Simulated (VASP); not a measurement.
# Cu2O (Cuprite) (Pn-3m) in VASP: notebook, part 2 of 2

VASP 6.6.1. Earlier steps stand in the parts before.

## Step 3: Relaxation of cell and atoms, PBE

The input, INCAR:

```
SYSTEM = Cu2O
ALGO = Fast ; EDIFF = 1E-7
EDIFFG = -0.01 ; ENCUT = 580
GGA = PE ; IBRION = 2
ISIF = 3 ; ISMEAR = -1
LASPH = .True. ; LCHARG = .False.
LREAL = .False. ; LWAVE = .False.
NELM = 100 ; NSW = 60
PREC = Accurate ; SIGMA = 0.05
```

The input, KPOINTS:

```
k-points
0
Gamma
  6 6 6
  0 0 0
```

The input, POSCAR:

```
Cu2O
1.0
    4.2600000000      0.0000000000      0.0000000000
    0.0000000000      4.2600000000      0.0000000000
    0.0000000000      0.0000000000      4.2600000000
Cu O
4 2
Direct
    0.7500000000      0.2500000000      0.7500000000
    0.7500000000      0.7500000000      0.2500000000
    0.2500000000      0.7500000000      0.7500000000
    0.2500000000      0.2500000000      0.2500000000
    0.5000000000      0.5000000000      0.5000000000
    0.0000000000      0.0000000000      0.0000000000
```

Potentials or basis: VASP PAW PBE potentials, release 64 (Cu, O).

Command:

```console
$ cat potpaw_PBE.64/Cu/POTCAR potpaw_PBE.64/O/POTCAR > POTCAR
$ mpirun -np 1 vasp_std > vasp.out
```

The run converged. Its results:

```
Free energy                            : -27.2895 eV
Relaxed volume                         : 13.33 Å³/atom
Relaxed cell                           : a = 4.308 Å, b = 4.308 Å, c = 4.308 Å, α = 90.00°, β = 90.00°, γ = 90.00°
Space group after relaxing (to 0.05 Å) : Pn-3m (No. 224)
Energy gained by relaxing              : 5.4 meV/atom
Ionic steps                            : 3
Pressure after relaxing                : 0.0 GPa
Band gap on the k mesh                 : 0.47 eV, direct
```

Step by step:
```
step  energy change (eV)  largest force (eV/Å)  pressure (GPa)  volume (Å³)
   1              0.0000                0.0000            4.04        77.31
   2             -0.0278                0.0000           -1.41        81.00
   3             -0.0323                0.0000            0.03        79.96
```

Final structure:
```
Cu O
1.0
     4.30806    0.00000    0.00000
     0.00000    4.30806    0.00000
     0.00000    0.00000    4.30806
Cu O
4 2
Cartesian
  3.2310 1.0770 3.2310
  3.2310 3.2310 1.0770
  1.0770 3.2310 3.2310
  1.0770 1.0770 1.0770
  2.1540 2.1540 2.1540
  0.0000 0.0000 0.0000
```

Levels at points of the mesh, in eV from the valence-band top:
| k point | band 26 | band 27 | band 28 | band 29 | band 30 | band 31 |
| --- | --- | --- | --- | --- | --- | --- |
| (0.00, 0.00, 0.00) | 0.00 | 0.00 | 0.00 | 0.47 | 1.37 | 1.37 |
| (0.50, 0.00, 0.00) | -1.14 | -0.37 | -0.37 | 2.19 | 2.19 | 4.26 |
| (0.50, 0.50, 0.00) | -1.15 | -0.62 | -0.62 | 1.91 | 1.91 | 3.79 |
| (0.50, 0.50, 0.50) | -0.54 | -0.54 | -0.54 | 2.52 | 2.52 | 2.52 |

A k mesh can miss the band edges. Zero-point motion and thermal expansion aren't in these numbers.

## Step 4: Relaxation of cell and atoms, PBE

The input, INCAR:

```
SYSTEM = Cu2O
ALGO = Normal
EDIFF = 1E-6
EDIFFG = -0.01
ENCUT = 600
GGA = PE
IBRION = 2
ISIF = 3
ISMEAR = -1
LASPH = .TRUE.
LCHARG = .FALSE.
LREAL = .FALSE.
LWAVE = .FALSE.
NELM = 60
NSW = 40
PREC = Accurate
SIGMA = 0.05
```

The input, KPOINTS:

```
k-points
0
G
  6 6 6
  0 0 0
```

POSCAR is that of step 3.

Potentials or basis: VASP PAW PBE potentials, release 64 (Cu_pv, O).

Command:

```console
$ cat potpaw_PBE.64/Cu_pv/POTCAR potpaw_PBE.64/O/POTCAR > POTCAR
$ mpirun -np 1 vasp_std > vasp.out
```

Results (log left out):

```yaml
Free_energy: -27.3642 eV
Relaxed_volume: 13.16 Å³/atom
Relaxed_cell: a = 4.290 Å, b = 4.290 Å, c = 4.290 Å, α = 90.00°, β = 90.00°, γ = 90.00°
Space_group_after_relaxing_to_0.05_Å: Pn-3m (No. 224)
Energy_gained_by_relaxing: 2.2 meV/atom
Ionic_steps: 3
Pressure_after_relaxing: 0.0 GPa
Band_gap_on_the_k_mesh: 0.49 eV, direct
```

The path:
```csv
step,energy change (eV),largest force (eV/Å),pressure (GPa),volume (Å³)
1,0.0000,0.0000,2.62,77.31
2,-0.0103,0.0000,-1.04,79.69
3,-0.0131,0.0000,0.04,78.93
```

Final structure:
```cif
data_structure
_symmetry_space_group_name_H-M 'P 1'
_symmetry_Int_Tables_number 1
_cell_length_a 4.2897
_cell_length_b 4.2897
_cell_length_c 4.2897
_cell_angle_alpha 90.000
_cell_angle_beta 90.000
_cell_angle_gamma 90.000
_cell_volume 78.93
loop_
_atom_site_label
_atom_site_type_symbol
_atom_site_fract_x
_atom_site_fract_y
_atom_site_fract_z
_atom_site_occupancy
Cu1 Cu 0.75000 0.25000 0.75000 1
Cu2 Cu 0.75000 0.75000 0.25000 1
Cu3 Cu 0.25000 0.75000 0.75000 1
Cu4 Cu 0.25000 0.25000 0.25000 1
O1 O 0.50000 0.50000 0.50000 1
O2 O 0.00000 0.00000 0.00000 1
```

Levels at points of the mesh, in eV from the valence-band top:
| k point | band 36 | band 37 | band 38 | band 39 | band 40 | band 41 | band 42 | band 43 | band 44 | band 45 |
| --- | --- | --- | --- | --- | --- | --- | --- | --- | --- | --- |
| (0.00, 0.00, 0.00) | -1.52 | -1.52 | 0.00 | 0.00 | 0.00 | 0.49 | 1.29 | 1.29 | 7.80 | 7.80 |
| (0.50, 0.00, 0.00) | -1.63 | -1.16 | -1.16 | -0.38 | -0.38 | 2.21 | 2.21 | 4.22 | 4.22 | 7.29 |
| (0.50, 0.50, 0.00) | -1.43 | -1.17 | -1.17 | -0.64 | -0.64 | 1.90 | 1.90 | 3.80 | 3.80 | 6.73 |
| (0.50, 0.50, 0.50) | -1.58 | -0.96 | -0.55 | -0.55 | -0.55 | 2.46 | 2.46 | 2.46 | 4.80 | 4.80 |

A k mesh can miss the band edges. Zero-point motion and thermal expansion aren't in these numbers.

## Step 5: Relaxation of cell and atoms, PBE

The input, INCAR:

```
SYSTEM = Cu2O
ALGO     = Normal         ! electronic algorithm
EDIFF    = 1E-6           ! SCF threshold, eV
EDIFFG   = -0.01          ! ionic threshold
ENCUT    = 680            ! plane-wave cutoff, eV
GGA      = PE             ! functional
IBRION   = 2              ! ionic algorithm
ISIF     = 3              ! what is computed and relaxed
ISMEAR   = -1             ! smearing method
LASPH    = .TRUE.         ! aspherical terms in the spheres
LCHARG   = .FALSE.        ! write CHGCAR
LREAL    = .FALSE.        ! projectors in reciprocal space
LWAVE    = .FALSE.        ! write WAVECAR
NELM     = 60             ! most SCF steps
NSW      = 40             ! ionic steps
PREC     = Accurate       ! precision mode
SIGMA    = 0.05           ! smearing width, eV
```

KPOINTS is that of step 4.

POSCAR is that of step 4.

Potentials or basis: VASP PAW PBE potentials, release 64 (Cu_sv_GW, O_GW).

Command:

```console
$ cat potpaw_PBE.64/Cu_sv_GW/POTCAR potpaw_PBE.64/O_GW/POTCAR > POTCAR
$ mpirun -np 1 vasp_std > vasp.out
```

Results (log left out):

* Free energy: -27.5292 eV
* Pressure after relaxing: 0.0 GPa
* Band gap on the k mesh: 0.54 eV, direct

Final structure:
```
Cu O
1.0
     4.26000    0.00000    0.00000
     0.00000    4.26000    0.00000
     0.00000    0.00000    4.26000
Cu O
4 2
Direct
  0.75000 0.25000 0.75000
  0.75000 0.75000 0.25000
  0.25000 0.75000 0.75000
  0.25000 0.25000 0.25000
  0.50000 0.50000 0.50000
  0.00000 0.00000 0.00000
```

Levels at points of the mesh, in eV from the valence-band top:
```tsv
k point	band 42	band 43	band 44	band 45	band 46	band 47
(0.00, 0.00, 0.00)	0.00	0.00	0.00	0.54	1.21	1.21
(0.50, 0.00, 0.00)	-1.20	-0.39	-0.39	2.25	2.25	4.21
(0.50, 0.50, 0.00)	-1.21	-0.66	-0.66	1.90	1.90	3.83
(0.50, 0.50, 0.50)	-0.57	-0.57	-0.57	2.42	2.42	2.42
```

Caveat: the relaxation stopped at its first step, so nothing moved. As with any semilocal functional, this PBE gap is likely too small.

## Step 6: Relaxation of cell and atoms, PBE

The input, INCAR:

```
SYSTEM = Cu2O
ALGO = Fast
EDIFF = 1E-6
EDIFFG = -0.005
ENCUT = 630
GGA = PE
IBRION = 2
ISIF = 3
ISMEAR = -1
LASPH = .True.
LCHARG = .False.
LREAL = .False.
LWAVE = .False.
NELM = 60
NSW = 60
PREC = Accurate
SIGMA = 0.05
```

The input, KPOINTS:

```
k-points
0
Gamma
  6 6 6
  0 0 0
```

POSCAR is that of step 5.

Potentials or basis: VASP PAW PBE potentials, release 64 (Cu_GW, O_GW).

Command:

```console
$ cat potpaw_PBE.64/Cu_GW/POTCAR potpaw_PBE.64/O_GW/POTCAR > POTCAR
$ mpirun -np 1 vasp_std > vasp.out
```

The run converged. Its results:

```yaml
Free_energy: -27.4318 eV
Relaxed_volume: 13.15 Å³/atom
Relaxed_cell: a = 4.290 Å, b = 4.290 Å, c = 4.290 Å, α = 90.00°, β = 90.00°, γ = 90.00°
Space_group_after_relaxing_to_0.05_Å: Pn-3m (No. 224)
Energy_gained_by_relaxing: 1.7 meV/atom
Ionic_steps: 5
Pressure_after_relaxing: 0.0 GPa
Band_gap_on_the_k_mesh: 0.49 eV, direct
```

The path:
```csv
step,energy change (eV),largest force (eV/Å),pressure (GPa),volume (Å³)
1,0.0000,0.0000,2.36,77.31
2,-0.0079,0.0000,-1.00,79.45
3,-0.0101,0.0000,1.31,78.74
4,-0.0094,0.0000,-1.40,79.14
5,-0.0099,0.0000,0.04,78.93
```

Final structure:
```
Cu O
1.0
     4.28957    0.00000    0.00000
     0.00000    4.28957    0.00000
     0.00000    0.00000    4.28957
Cu O
4 2
Direct
  0.75000 0.25000 0.75000
  0.75000 0.75000 0.25000
  0.25000 0.75000 0.75000
  0.25000 0.25000 0.25000
  0.50000 0.50000 0.50000
  0.00000 0.00000 0.00000
```

Levels at points of the mesh, in eV from the valence-band top:
| k point | band 26 | band 27 | band 28 | band 29 | band 30 | band 31 |
| --- | --- | --- | --- | --- | --- | --- |
| (0.00, 0.00, 0.00) | 0.00 | 0.00 | 0.00 | 0.49 | 1.31 | 1.31 |
| (0.50, 0.00, 0.00) | -1.16 | -0.38 | -0.38 | 2.21 | 2.21 | 4.24 |
| (0.50, 0.50, 0.00) | -1.18 | -0.63 | -0.63 | 1.91 | 1.91 | 3.81 |
| (0.50, 0.50, 0.50) | -0.55 | -0.55 | -0.55 | 2.48 | 2.48 | 2.48 |

## Step 7: The runs side by side

```tsv
task	potentials or basis	cell	cutoff (eV)	smearing	gap on the mesh (eV)	pressure (GPa)	relaxed volume (Å³/atom)
single point	VASP PAW PBE potentials, release 64 (Cu, O)	as given	520	gaussian 0.015 eV	0.54	4.0	-
relaxation of cell and atoms	VASP PAW PBE potentials, release 64 (Cu, O)	relaxed	580	fermi-dirac 0.05 eV	0.47	0.0	13.33
relaxation of cell and atoms	VASP PAW PBE potentials, release 64 (Cu_pv, O)	relaxed	600	fermi-dirac 0.05 eV	0.49	0.0	13.16
relaxation of cell and atoms	VASP PAW PBE potentials, release 64 (Cu_sv_GW, O_GW)	relaxed	680	fermi-dirac 0.05 eV	0.54	0.0	-
relaxation of cell and atoms	VASP PAW PBE potentials, release 64 (Cu_GW, O_GW)	relaxed	630	fermi-dirac 0.05 eV	0.49	0.0	13.15
```

Alike in all rows: level PBE; no spin polarisation; k mesh 6 × 6 × 6.

Caveats: the relaxation stopped at its first step, so nothing moved (some runs).

Absolute energies hang on the potentials; compare differences alone.

## Step 8: Comparison with measurements

Step 2. Measured gap of Cu2O: 2.17 eV (direct; quoted in “Importance of surface oxygen vacancies for ultrafast hot carrier relaxation and transport in Cu2O”, 2021, arxiv:2103.03167). This calculation gives 0.54 eV (-1.63 eV). So large a miss can be the level of theory's own, or it may mean another phase, state or a wrong row. The value is that of PBE on a finite k mesh, which can miss the band edges, without temperature or zero-point motion. Semilocal functionals fall short of measured gaps as a rule.
